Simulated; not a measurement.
Runs of the program on Cs. The structure is cubic, space group Im-3m (No. 229). Conventional cell: a = 6.257 Å, b = 6.257 Å, c = 6.257 Å, α = 90.00°, β = 90.00°, γ = 90.00°.

| task | level | potentials or basis | spin | k mesh | smearing | gap on the mesh (eV) | pressure (GPa) |
| --- | --- | --- | --- | --- | --- | --- | --- |
| atomic charges | PBEsol+D3(BJ) | all-electron LAPW, scalar-relativistic | off | 6 × 6 × 6 | methfessel-paxton 0.2 eV | none | (a) |
| single point | r2SCAN+D4 | all-electron LAPW, scalar-relativistic | off | 6 × 6 × 6 | methfessel-paxton 0.1 eV | none | 0.0 |
| single point | RPBE | all-electron LAPW, scalar-relativistic | off | 6 × 6 × 6 | gaussian 0.02 eV | none | 0.2 |
| band structure | LDA+D3(BJ) | all-electron LAPW, relativistic spinors | SOC, no magnetisation | 5 × 5 × 5 | methfessel-paxton 0.2 eV | - | -0.5 |

Alike in all rows: cell as given; cutoff (eV) 42; basis error allowed 0.001 eV/atom.

Fill in the values left out.

(a) -0.3.

Caveats: pairwise dispersion overbinds metals, which lowers pressure and volume (some runs); the k mesh is thin for a metal, which can move the energy by tens of meV per atom (some runs); the dispersion damping was fitted for another functional or another form of the correction (some runs).

A k mesh can miss the band edges, and rows without SOC leave out spin-orbit coupling on Cs.

A gap of «none» marks a metal or a gap under the smearing width.

Runs at the PBE level aren't shown here.

Timing: 4 timed runs behind this needed 1.2 to 9.5 s of wall time each, on one thread of Intel Xeon at 2.7 GHz. Among them: RPBE single point, 1.2 s; r2SCAN+D4 single point, 2.2 s; LDA+D3(BJ) band structure with spin-orbit coupling, 9.5 s. The times give a sense of scale, and aren't a controlled comparison. The hosts were shared, and the program was a development build.
